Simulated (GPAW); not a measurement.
# CeS (P1) in GPAW: single point with PBE

Aim: the single point of CeS with PBE.

Everything below comes from runs of GPAW 26.7.0. Logs are shortened: lines on timing, memory, paths and dates and some standing lists are left out, and cuts for length are marked. The log counts tension as positive stress, the text compression.

## 1. The cell of the first run

The typed cell holds 2 atoms: a = 4.086 Å, b = 4.086 Å, c = 4.086 Å, α = 60.00°, β = 60.00°, γ = 60.00°.

## 2. Single point, PBE, collinear spin, ferromagnetic start (atoms moved at random, drawn with an rms of 0.05 Å)

The input, run.py:

```python
from ase.dft.bandgap import bandgap
from ase.io import read, write
from ase.units import GPa
from gpaw import GPAW, PW

atoms = read('POSCAR')
atoms.set_initial_magnetic_moments([1.0, 0.0])

calc = GPAW(mode=PW(800),
            xc='PBE',
            kpts={'size': (8, 8, 8), 'gamma': True},
            occupations={'name': 'fermi-dirac', 'width': 0.05},
            nbands=22,
            convergence={'density': 1e-05, 'energy': 1e-05},
            maxiter=150,
            txt='gpaw.txt')
atoms.calc = calc
energy = atoms.get_potential_energy()
forces = atoms.get_forces()
stress = atoms.get_stress()
calc.write('gs.gpw')
write('result.traj', atoms)
print(f'Energy: {energy:.6f} eV')
print('Forces (eV/A):')
print(forces.round(4))
print('Stress (GPa):', (stress / GPa).round(3))
print('Moments:', calc.get_magnetic_moments().round(3))
print('Fermi level:', round(calc.get_fermi_level(), 4), 'eV')
print(f'Gap: {bandgap(calc)[0]:.4f} eV, direct: {bandgap(calc, direct=True)[0]:.4f} eV')
```

The input, POSCAR:

```
CeS
1.0
    0.0000000000      2.8890000000      2.8890000000
    2.8890000000      0.0000000000      2.8890000000
    2.8890000000      2.8890000000      0.0000000000
Ce S
1 1
Direct
    0.0125400000      0.0077700000     -0.0103270000
    0.4944880000      0.5018780000      0.5032210000
```

Potentials or basis: GPAW PAW data sets (gpaw-data 1.2.1), pw.

Started as:

```sh
$ OMP_NUM_THREADS=1 python run.py
```

gpaw.txt:

```text
__  _  _
 | _ |_)|_||  |
 |__||  | ||/\| - 26.7.0

Input parameters:
  mode=PW(ecut=800.0),
  convergence={'density': 1e-05, 'energy': 1e-05},
  kpts=MonkhorstPack(size=(8, 8, 8), gamma=True),
  maxiter=150,
  nbands=22,
  occupations=Occupations(name='fermi-dirac', width=0.05),
  xc=XC(name='PBE')

Diagonalizing LCAO Hamiltonian
Converting LCAO to pw mode

                S

       Ce

Atoms  # Å, Bohr magnetons
|   | symbol |         x |        y |        z |    initial magnetic moments |
|---|--------|-----------|----------|----------|-----------------------------|
| 0 |     Ce | -0.007387 | 0.006393 | 0.058676 | ( 0.0000,  0.0000,  1.0000) |
| 1 |      S |  2.903731 | 2.882381 | 2.878501 | ( 0.0000,  0.0000,  0.0000) |

Unit cell  # Å
| periodic |        x |        y |        z |  lengths |    angles |
|----------|----------|----------|----------|----------|-----------|
|      yes | 0.000000 | 2.889000 | 2.889000 | 4.085663 | 60.000000 |
|      yes | 2.889000 | 0.000000 | 2.889000 | 4.085663 | 60.000000 |
|      yes | 2.889000 | 2.889000 | 0.000000 | 4.085663 | 60.000000 |

Number of symmetries: 1
Symmetry operations  # r_c * U_cc + t_c -> r_c
|   | kind |            matrix            |
|---|------|------------------------------|
| 0 |  E   |  1, 0, 0,  0, 1, 0,  0, 0, 1 |

BZ-sampling:
  Number of BZ points: 512
  Number of IBZ points: 260

  Monkhorst-Pack size: [8, 8, 8]
  Monkhorst-Pack shift: [0.0625, 0.0625, 0.0625]

K-points  # in reciprocal-cell coordinates
|     |                                coordinates |     weight |
|-----|--------------------------------------------|------------|
|   0 | (  0.00000000,   0.00000000,   0.00000000) | 0.00195312 |
|   1 | (  0.00000000,   0.00000000,   0.12500000) | 0.00390625 |
|   2 | (  0.00000000,   0.00000000,   0.25000000) | 0.00390625 |
|   3 | (  0.00000000,   0.00000000,   0.37500000) | 0.00390625 |
|   4 | (  0.00000000,   0.00000000,   0.50000000) | 0.00195312 |
|   5 | (  0.00000000,   0.12500000,  -0.37500000) | 0.00390625 |
|   6 | (  0.00000000,   0.12500000,  -0.25000000) | 0.00390625 |
|   7 | (  0.00000000,   0.12500000,  -0.12500000) | 0.00390625 |
|   8 | (  0.00000000,   0.12500000,   0.00000000) | 0.00390625 |
|   9 | (  0.00000000,   0.12500000,   0.12500000) | 0.00390625 |
| ... |                                            |            |
| 259 | (  0.50000000,   0.50000000,   0.50000000) | 0.00195312 |

Plane wave coefficients: 2509
Cutoff: 800.0 eV

Spin-components: 2 (collinear spins)
Bands:           22
Projectors:      13
Spin-degeneracy: 1
Datatype:        complex128

Parallelization:
  kpt:    1
  domain: 1
  band:   1

Density:
  Valence electrons: 18.0
  Components: 2
  Grid points: [27 27 27]
  Charge: 0.0  # |e|

Potential:
  Grid points: [27 27 27]

species:
  Ce:
    name:    Cerium
    Z:       58.0
    valence: 12
    core:    46
    charge:  0.0  # [|e|]
    compensation charges:
      type: gauss
      rc: 0.35  # [Å]
      lmax: 2
    cutoffs:
      filter: 1.17  # [Å]
      core: 2.14  # [Å]
    projectors
    | kind |    occ | energy [eV] | rcut [Å] |
    |------|--------|-------------|----------|
    |   5s |  2.000 |     -40.589 |    1.164 |
    |   6s |  2.000 |      -3.745 |    1.164 |
    |   5p |  6.000 |     -23.225 |    1.164 |
    |   6p |  0.000 |      -1.348 |    1.164 |
    |   5d |  1.000 |      -3.058 |    1.164 |
    |   4f |  1.000 |      -5.376 |    1.164 |
    |    d |        |      24.153 |    1.164 |
    |    f |        |      21.835 |    1.164 |

    Using partial waves for Ce as LCAO basis

  S:
    name:    Sulfur
    Z:       16.0
    valence: 6
    core:    10
    charge:  0.0  # [|e|]
    compensation charges:
      type: gauss
      rc: 0.24  # [Å]
      lmax: 2
    cutoffs:
      filter: 1.77  # [Å]
      core: 1.66  # [Å]
    projectors
    | kind |    occ | energy [eV] | rcut [Å] |
    |------|--------|-------------|----------|
    |   3s |  2.000 |     -17.254 |    0.974 |
    |   3p |  4.000 |      -7.008 |    0.979 |
    |    s |        |       9.957 |    0.974 |
    |    p |        |      20.203 |    0.979 |
    |    d |        |       0.000 |    0.900 |

    Using partial waves for S as LCAO basis

Reference energy: -251961.942562  # eV

eigensolver:
  PPCG
  Converge bands: occupied
  niter=2

density mixing:
  MSR1-Mixer
  Pratt-step length: 0.05
  Maximum mixing coefficient: 0.75
  Old densities: 10
  SVD Regularization: 0.005
  Good broyden scale: 1.0
  Trust region scale: 1.0
  Backstep threshold: 4.0
  History deletion threshold: 6.0
  Fourier metric: weight=20.0, sigma=0.015

occupation numbers:
  Fermi-Dirac:
    width: 0.0500  # eV

poisson solver:
  ecut: 6400.0  # eV

xc functional:
  name: PBE with 2 nearest neighbor stencil

convergence criteria:
- Maximum integral of absolute [dens]ity change: 1e-05 electrons / valence electron
- Maximum [total energy] change in last 3 cyles: 1e-05 eV / valence electron
- Maximum integral of absolute [eigenst]ate change: 4e-08 eV^2 / valence electron
maximum number of iterations: 150

SCF iterations
|iter     | |      energy | eigst |  dens |  magmom |
|---------|-|-------------|-------|-------|---------|
|iter:   1| |  -19.066742 | -0.47 |       |  +0.9959|
|iter:   2| |  -15.579804 | -1.32 | -0.43 |  +1.0468|
|iter:   3| |  -14.059293 | -1.26 | -0.67 |  +1.1981|
|iter:   4| |  -13.904298 | -1.59 | -1.01 |  +1.2867|
|iter:   5| |  -13.876307 | -2.78 | -1.24 |  +1.1537|
|iter:   6| |  -13.895445 | -2.96 | -1.49 |  +0.8746|
|iter:   7| |  -13.894896 | -4.71 | -2.03 |  +0.8499|
|iter:   8| |  -13.895909 | -4.86 | -2.22 |  +0.7945|
|iter:   9| |  -13.896427 | -5.25 | -2.35 |  +0.7513|
|iter:  10| |  -13.896707 | -5.18 | -2.61 |  +0.7102|
|iter:  11| |  -13.896799 | -6.02 | -3.18 |  +0.6983|
|iter:  12| |  -13.896831c| -6.77 | -3.53 |  +0.6943|
|iter:  13| |  -13.896823c| -7.43c| -3.77 |  +0.6961|
|iter:  14| |  -13.896819c| -7.85c| -4.18 |  +0.6970|
|iter:  15| |  -13.896816c| -7.46c| -4.55 |  +0.6974|
|iter:  16| |  -13.896816c| -8.21c| -5.26c|  +0.6974|

Converged in 16 steps
Energy contributions relative to reference atoms: (reference = -251961.942562)

Energy contributions:
  Kinetic:           6.666725
  Coulomb:          -6.650534
  Zero:             -0.089726
  External:          0.000000
  Xc:              -13.796374
  Entropy:          -0.053814
  Spinorbit:         0.000000
  ----------------------------
  Free energy:     -13.923724
  Extrapolated:    -13.896816

dipole moment: (-0.192775, 0.168833, -35.186128)  # |e|*Ang

Total magnetic moment: (0.000000, 0.000000, 0.697446)

Local magnetic moments
|        x |        y |         z |
|----------|----------|-----------|
| 0.000000 | 0.000000 |  0.591925 |  # Ce   0
| 0.000000 | 0.000000 | -0.014732 |  # S    1

Fermi level: 10.540
Eigenvalues  # (at kpt = [0.000, 0.000, 0.000])
| band index |      eig [eV] | occ [0-1] |      eig [eV] | occ [0-1] |
|------------|---------------|-----------|---------------|-----------|
|          0 |       -24.496 |     1.000 |       -24.187 |     1.000 |
|          1 |        -7.074 |     1.000 |        -6.827 |     1.000 |
|          2 |        -7.067 |     1.000 |        -6.820 |     1.000 |
|          3 |        -7.067 |     1.000 |        -6.820 |     1.000 |
|          4 |        -3.412 |     1.000 |        -3.409 |     1.000 |
|          5 |         7.269 |     1.000 |         7.304 |     1.000 |
[... 8 lines left out ...]
|         14 |        10.920 |     0.001 |        11.333 |     0.000 |
|         15 |        11.367 |     0.000 |        11.685 |     0.000 |
|        ... |               |           |               |           |
|         21 |        17.989 |     0.000 |        18.217 |     0.000 |

No gap
No difference between direct/indirect transitions

Forces  # eV/Ang
|        x |        y |        z |
|----------|----------|----------|
|  0.13706 | -0.08057 | -0.43316 |  # Ce   0
| -0.13707 |  0.08058 |  0.43320 |  # S    1

Stress tensor  # eV/Ang^3
|         x |         y |         z |
|-----------|-----------|-----------|
|  0.017624 | -0.000039 | -0.000210 |
| -0.000039 |  0.017790 |  0.000124 |
| -0.000210 |  0.000124 |  0.015387 |

# Writing to gs.gpw (mode='')
```

It took 11 min on 1 thread of Intel Xeon Platinum 8488C (Sapphire Rapids), shared host; peak memory 0.85 GiB.

Results:

| Item | Value |
| --- | --- |
| Free energy | -13.9237 eV |
| Pressure | -2.7 GPa |
| Largest force | 0.461 eV/Å |
| Band gap on the k mesh | none (metal or under the smearing width) |
| Net moment | 0.70 μB per cell |
| Site moments | Ce +0.59; S -0.01 μB |

Forces in eV/Å, atoms in the order of the input:
```
Ce   0.137 -0.081 -0.433
S   -0.137  0.081  0.433
```

Caveat: one-centre terms of the f shell are cut off; the magnetic or orbital state may not be the lowest; spin-orbit coupling is left out, which moves the levels of the heavy elements; without U or exact exchange the f levels are misplaced, which can close gaps and shift moments and volumes.
